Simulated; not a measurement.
# A point defect in KF

These are results of an electronic-structure code, DFT PBE, scalar-relativistic, plane waves, PAW, not measurements. (420 eV cutoff, 2×2×2 k-mesh, shifted by half a step, Gaussian smearing of 0.01 eV, collinear spin in charge +1, -1 alone)

Host crystal, relaxed:

```
K F
1.0
     0.00000    2.71033    2.71033
     2.71033    0.00000    2.71033
     2.71033    2.71033    0.00000
K F
1 1
Direct
  0.00000 0.00000 0.00000
  0.50000 0.50000 0.50000
```

Supercell of 32 atoms, rows in host cell vectors: -3 1 1; 1 1 -3; 1 -3 1. Atoms relax at the host's cell, keeping the symmetry that the supercell leaves at the site. The cell is small, so energies carry finite-size errors of tenths of an eV. The host's Kohn–Sham gap is 5.96 eV. Atoms are taken from and returned to the elements' standard states. Charged cells are corrected for image charges with the computed static dielectric tensor (mean 6.5) and aligned with the host's potential at far atoms (alignment terms reach 0.32 eV; the program doubts the alignment in some charges, where it is up to 0.13 eV). No band-filling term is added, and the Fermi level counts from the host's valence band top.

The defect is a foreign atom on a F site at (0.500, 0.500, 0.500) of the host cell.

```json
{"charge": "+1", "E_f at the valence band top (eV)": "3.03", "over the neutral state (eV)": "0.00", "moment (μB)": "1.00", "largest move (Å)": "0.27", "atoms near the site": "6 K at 2.98 Å"}
{"charge": "0", "E_f at the valence band top (eV)": "3.03", "over the neutral state (eV)": "0.00", "moment (μB)": "0.00", "largest move (Å)": "0.24", "atoms near the site": "6 K at 2.95 Å"}
{"charge": "-1", "E_f at the valence band top (eV)": "9.89", "over the neutral state (eV)": "6.85", "moment (μB)": "0.50", "largest move (Å)": "0.24", "atoms near the site": "6 K at 2.95 Å"}
```

Among the charges computed the stable one is +1 at the valence band top, changing to 0 at 0.00 eV. In charge -1 the extra carrier would gain by moving to a band edge of the host, so it isn't bound in the gap. In charge +1, -1 the cell has partly filled bands: a level of the defect may be part filled, the carrier may sit in the host's bands, or levels may cross between the k points, so transitions that involve it are doubtful. Fractional moments come from partly filled bands of the small cell.

(1) Which element is it? Judge by the nearest distance in charge 0 and covalent radii.
A. Mn
B. W
C. Ti
D. Pb
E. Br

## Answers

(1) E. The nearest neighbour is K at 2.95 Å, and the summed covalent radii with K are 3.23 Å for Br, 3.42 Å for Mn, 3.49 Å for Pb, 3.63 Å for Ti, 3.65 Å for W, so Br fits best. Bonds can miss such sums by a tenth of an ångström or more.

Cost: 7 of the runs behind this took 3.8 to 74 s of wall time each (median 11 s), on 1 to 4 threads of Arm Neoverse V1 (where recorded). For example: PBE single point, 7.1 s on 4 threads; PBE relaxation (3 runs), 27 to 74 s each on 4 threads. Launch command of the longest: `dft run input.yaml --threads 4 --pin off --max-ram 6144MiB --backend cpu --events-out ev --progress --plain --runs-dir out`. Each time covers all that its run computed. Some machines were shared with other jobs. The program was a development build.
